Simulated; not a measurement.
AlGaP₂ films: biaxial stress and wafer bow

Plane-wave DFT, PBE, scalar-relativistic PAW potentials, cutoff 420 eV, no spin-orbit coupling; no spin polarisation. AlGaP₂ in space group P-4m2, a structure that wasn't matched to a measured phase, strained equally along a and b of the conventional cell, with c and the atoms relaxed within the symmetry (a film with c along the normal). Stress is the in-plane mean, tension positive.

| strain (%) | stress (GPa) | E − E(0) (meV/atom) |
| --- | --- | --- |
| -4.5 | -6.81 | 38.0 |
| -3.0 | ? | 16.4 |
| -1.5 | -2.07 | 4.0 |
| +0.0 | -0.02 | 0.0 |
| +1.5 | 1.86 | 3.7 |
| +3.0 | 3.56 | 14.3 |
| +4.5 | 5.09 | 31.3 |

**Question.** Fit the stress, get the biaxial modulus and predict the missing row.

**Answer.** A parabola through the given rows is σ = -0.02 + 1.320 ε -0.0417 ε² GPa (ε in %), so M = dσ/dε = 132 GPa at zero. It predicts -4.36 GPa at -3.0 %; the run gave -4.33 GPa. The miss is 0.03 GPa, so the fit holds. The negative square term means that the film is stiffer in compression than in tension. The energies check it: E/V = Mε² at small strain, and a cubic fit with V = 20.88 Å³/atom gives M = 131 GPa, in agreement.

**Question.** How much does a 50 nm film at +0.5 % strain bow a 300 mm Si(001) wafer 775 μm thick?

**Answer.** The fit, without its small constant, gives σ = 0.65 GPa. Stoney's formula, κ = 6σt_f/(M_s t_s²) with M_s = 180.5 GPa for Si(001) (literature), gives |κ| = 1.80×10⁻³ m⁻¹ and a bow κr²/2 = 20.2 μm at r = 150 mm, with the film side concave (tension pulls the edges up). This assumes a single-crystal or fully textured, unrelaxed film at 0 K.

Cost: about 3.9 core-minutes for the runs cited, on Intel Xeon Platinum 8488C (Sapphire Rapids) (shared hosts).

Compression costs more than equal tension at every strain pair, in both stress and energy: 38.0 meV/atom at -4.5 % against 31.3 meV/atom at +4.5 %. This is ordinary bond anharmonicity, as short-range repulsion steepens when the Al–P and Ga–P bonds are squeezed, while the restoring force weakens as they stretch. Part of the in-plane strain is taken up by bond-angle changes and by the free c axis, so the film responds more softly than it would with c clamped. Al and Ga have nearly equal tetrahedral radii, so cation order probably has little effect on the modulus. The value of 132 GPa is probably somewhat low, since PBE tends to overestimate bond lengths and soften phosphides.

The bow estimate holds for the chosen tensile strain, not for lattice-matching to silicon. Both AlP and GaP have slightly larger lattice constants than Si, so a coherent film would be compressed at the growth temperature and bow the wafer the other way; tension would more likely come from thermal mismatch on cooling after the misfit had relaxed.
